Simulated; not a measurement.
# How much do the gradients of Sb2O3 depend on the method?

Cell: an entry of the Crystallography Open Database (COD), ions relaxed with PBE at fixed cell.

Space group Fd-3m:1 (No. 227); a = 11.1519 Å.

| site | Wyckoff | site symmetry | x | y | z |
| --- | --- | --- | --- | --- | --- |
| Sb | 32e | .3m | 0.8836 | 0.8836 | 0.3836 |
| O | 48f | 2.mm | 0.1903 | 0.5000 | 0.0000 |

One atom of each set is listed; the run and its k-mesh use a cell of 20 atoms with edges of 7.89, 7.89, 7.89 Å.

First run. The numbers come from a DFT calculation (PBE, plane waves and PAW, scalar-relativistic, 420 eV cutoff, Γ-centred 3×3×3 k-points, Fermi–Dirac smearing 0.02 eV).

```csv
site,V_zz (10²¹ V/m²),η
Sb,-34.6,0.00
O,9.52,0.87
```

Second run. The same atoms and settings, except that the functional is r2SCAN and the cutoff is 500 eV.

Question: What does the second run give?

Answer: 

| site | V_zz | η | change of V_zz |
| --- | --- | --- | --- |
| Sb | -36.8 | 0.00 | -2.23 |
| O | 9.78 | 0.85 | +0.26 |

The largest change of V_zz is on Sb, from -34.6 to -36.8. In per cent, |V_zz| changes by +6 on Sb, +3 on O (all sites that start above 0.5).

Without spin–orbit coupling (the program notes it for Sb) the gradients can shift by some per cent, and by up to a factor of two, as the program warns. With these PAW files V_zz is typically within 2 to 3 % of all-electron values, but misses above 10 % occur on Sb.
For the second run: The largest force is 0.6 eV/Å, so the atoms aren't at the calculated equilibrium and relaxing them would move these values.

Run times: of two timed runs behind this (inputs of 20 atoms), the shorter took 33 s of wall time and the longer 42 s, on one thread of Arm Neoverse V1. Launch command: `dft run input.yaml --threads 1 --pin off --max-ram 2560MiB --backend cpu --events-out ev --progress --plain --runs-dir out`. The hosts were shared, so the times are rough. The program was a development build.
